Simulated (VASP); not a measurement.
Runs of VASP 6.6.1 on Cu2O (Cuprite). The structure is cubic, space group Pn-3m (No. 224). Conventional cell: a = 4.260 Å, b = 4.260 Å, c = 4.260 Å, α = 90.00°, β = 90.00°, γ = 90.00°. Around Cu (site symmetry -3m) lie 2 O at 1.84 Å. Around O (site symmetry -43m) lie 4 Cu at 1.84 Å. 

```tsv
level	gap on the mesh (eV)	pressure (GPa)	relaxed volume (Å³/atom)
optB88-vdW	0.58	0.0	13.21
vdW-DF-cx	0.58	0.0	(b)
vdW-DF	0.49	0.0	14.06
BEEF-vdW	0.49	0.0	(a)
optB86b-vdW	(c)	0.0	12.99
optPBE-vdW	0.53	0.0	13.50
vdW-DF2	0.50	0.0	14.36
rev-vdW-DF2	0.56	0.0	13.04
```

Alike in all rows: task relaxation of cell and atoms; potentials or basis VASP PAW PBE potentials, release 64 (Cu, O); no spin polarisation; cell relaxed; k mesh 6 × 6 × 6; cutoff (eV) 600; smearing fermi-dirac 0.05 eV.

**Question.** Estimate the missing entries.

**Answer.** (a) 13.76; (b) 12.79; (c) 0.57.

Caveats: the PAW data sets were made with another functional, which shifts forces and pressure a little; the volume moved by +11 % from the deposited cell, more than functionals usually miss (some runs).

A k mesh can miss the band edges.

Runs at the PBE level aren't shown here.

Cost: 8 timed runs behind this (inputs of 6 atoms) needed 5.1 to 9.7 min of wall time each (median 6.4 min), on one MPI rank of Intel Xeon Platinum 8375C (Ice Lake). For example: rev-vdW-DF2 cell relaxation, 5.1 min; vdW-DF cell relaxation, 9.7 min. Each time covers all that its run computed. The hosts were shared, so the times are rough.
